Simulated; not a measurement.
# K2MgH4 and its elements: a formation energy from the elements

With the DFT code, driven from Python.

Interactive session:
```pycon
>>> from collections import Counter
>>> import warnings
>>> import dft as az
>>> import numpy as np
>>> PHASES = {
...     'K2MgH4': (
...         [(-2.01805, 2.01805, 6.79605), (2.01805, -2.01805, 6.79605), (2.01805, 2.01805, -6.79605)],
...         [
...             ('K', (0.3513, 0.3513, 0.0)),
...             ('K', (0.6487, 0.6487, 0.0)),
...             ('Mg', (0.0, 0.0, 0.0)),
...             ('H', (0.1472, 0.1472, 0.0)),
...             ('H', (0.8528, 0.8528, 0.0)),
...             ('H', (0.5, 0.0, 0.5)),
...             ('H', (0.0, 0.5, 0.5)),
...         ],
...     ),
...     'K': (
...         [(-2.6125, 2.6125, 2.6125), (2.6125, -2.6125, 2.6125), (2.6125, 2.6125, -2.6125)],
...         [
...             ('K', (0.0, 0.0, 0.0)),
...         ],
...     ),
...     'Mg': (
...         [(3.2093, 0.0, 0.0), (-1.60465, 2.77934, 0.0), (0.0, 0.0, 5.2103)],
...         [
...             ('Mg', (1 / 3, 2 / 3, 0.25)),
...             ('Mg', (2 / 3, 1 / 3, 0.75)),
...         ],
...     ),
...     'H2': (
...         [(9.0, 0.0, 0.0), (0.0, 9.5, 0.0), (0.0, 0.0, 10.0)],
...         [
...             ('H', (0.5, 0.5, 0.4625)),
...             ('H', (0.5, 0.5, 0.5375)),
...         ],
...     ),
... }
>>> def build(vectors, sites):
...     crystal = az.Crystal(lattice=az.Lattice.of(vectors))
...     for symbol, position in sites:
...         crystal = crystal.atom(symbol, position)
...     return crystal
...
>>> GASES = {'H2'}
>>> def ground_state(name, crystal):
...     calc = (
...         crystal.calculation()
...         .functional('pbesol')
...         .basis(520)
...         .kpoints(spacing=0.33)
...         .occupations('cold', width=0.02)
...         .stress()
...     )
...     if name in GASES:
...         return calc.kpoints(1, 1, 1).relax(force_tolerance=0.01, max_steps=60).run(threads=1)
...     calc = calc.relax(force_tolerance=0.01, max_steps=60, fix_cell=['shape'])
...     return calc.run(threads=1)
...
>>> def counts(outcome):
...     return Counter(site.symbol for site in outcome.lattice.sites)
...
>>> def formation_energy(outcome, mu):
...     n = counts(outcome)
...     return (outcome.report['energy_sigma0_ev'] - sum(k * mu[element] for element, k in n.items())) / sum(n.values())
...
>>> def volume_per_atom(outcome):
...     return abs(np.linalg.det(outcome.lattice.cell_ang)) / len(outcome.lattice.sites)
...
>>> warnings.simplefilter('ignore', az.DeckWarning)
>>> phases = {name: build(*cell) for name, cell in PHASES.items()}
>>> done = {}
>>> for name, crystal in phases.items():
...     done[name] = ground_state(name, crystal)
...     print(f'{name}: {done[name].report["energy_sigma0_ev"]:.4f} eV, {len(done[name].lattice.sites)} atoms')
...
K2MgH4: -5008.5883 eV, 7 atoms
K: -1516.0019 eV, 1 atoms
Mg: -3824.1209 eV, 2 atoms
H2: -31.2223 eV, 2 atoms
>>> # energy of one atom in its reference phase
>>> references = {'K': 'K', 'Mg': 'Mg', 'H': 'H2'}
>>> mu = {element: done[name].report['energy_sigma0_ev'] / len(done[name].lattice.sites) for element, name in references.items()}
>>> target = done['K2MgH4']
>>> heat = formation_energy(target, mu)
>>> n = counts(target)
>>> print('cell content:', dict(n), ' volume', round(volume_per_atom(target), 3), 'A^3/atom')
cell content: {<Element.K: 'K'>: 2, <Element.MG: 'Mg'>: 1, <Element.H: 'H'>: 4}  volume 15.279 A^3/atom
>>> print('formation energy', round(heat, 4), 'eV/atom,', round(heat * sum(n.values()), 4), 'eV per cell')
formation energy -0.2971 eV/atom, -2.0795 eV per cell
>>> print('bound against the elements' if heat < 0 else 'unbound against the elements')
bound against the elements
```

What to keep in mind:
- Total energies depend on the potentials; only differences at equal settings carry meaning.
- For the metals among these phases the mesh is modest: differences between phases can be off by up to 40 meV an atom.
- The program warned that this SCF threshold is loose for forces or stresses.
- Atoms and volume are relaxed with the cell's shape held, which in cells of lower than cubic symmetry can hide stresses and shift volumes.
- The cells come from databases of deposited and of computed structures, and not all need be stable phases.
- The compound is the structure given, not necessarily its lowest; energies are at zero temperature, with no correction for gases. A semilocal functional's error on such energies is often 0.05 to 0.1 eV an atom, and 0.1 to 0.3 eV against gases such as O2 or F2.
- The script silences the warnings on its input, which a real study should read.
- Hardware and time: 43 s on 1 thread of Intel(R) Xeon(R) Platinum 8259CL CPU @ 2.50GHz (Skylake/Cascade Lake) (shared host), peak memory 0.61 GiB.

(Lines on the test bed's own set-up are left out of the output.)
